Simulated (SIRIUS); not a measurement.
## GaP under changes of volume

One of the cells (20.641 Å³/atom); the others are scaled copies at fixed shape and fractional positions:

```
Ga P
1.0
     3.86716    0.00000    0.00000
    -1.93358    3.34906    0.00000
     0.00000    0.00000    6.37487
Ga P
2 2
Direct
  0.33333 0.66667 0.00005
  0.66667 0.33333 0.50005
  0.33333 0.66667 0.37395
  0.66667 0.33333 0.87395
```

Measurements of this composition are mostly on another form, of space group No. 216.

```yaml
Program: SIRIUS 7.12.0
Functional: PBEsol
Potentials_or_basis: all-electron FP-LAPW
Cutoff: 201 eV
Basis: apw+lo standard
k_mesh: 8 × 8 × 4
Occupations: fermi-dirac, width 0.05 eV
Spin: no spin polarisation
```

| volume (Å³/atom) | energy over the lowest point (meV/atom) | gap on the mesh (eV) |
| --- | --- | --- |
| 19.022 | ? | ? |
| 19.427 | 5.29 | 1.35 |
| 19.831 | 0.00 | 1.32 |
| 20.641 | 3.04 | 1.22 |
| 21.046 | 10.52 | 1.18 |
| 21.450 | 21.07 | 1.13 |

**Question.** What does the run at 19.022 Å³/atom give?

**Answer.** Energy over the lowest point 15.70 meV/atom; gap on the mesh 1.31 eV.

Worked out: A Birch-Murnaghan fit of order 3 (a polynomial in V^(-2/3)) to the other rows has its minimum at 20.08 Å³/atom with B0 = V·E''(V) = 87 GPa and B' = 5.3 at fixed shape and positions, which overstates the stiffness. It gives 16.06 meV/atom at 19.022 Å³/atom, against the run's 15.70. A parabola through the other rows of the gap, of slope -1.69 eV per unit of ln V there, extrapolates to 1.39 eV, against the run's 1.31.

Energies are extrapolated to zero smearing.

A mesh can miss the band edges. Spin-orbit coupling on Ga is left out.

Timing: 6 timed runs behind this (PBEsol equation of state; inputs of 4 atoms) needed 78 to 92 s of wall time each (median 80 s), on one thread of AMD EPYC 9R45 (Zen 5). The hosts were shared, so the times are rough.
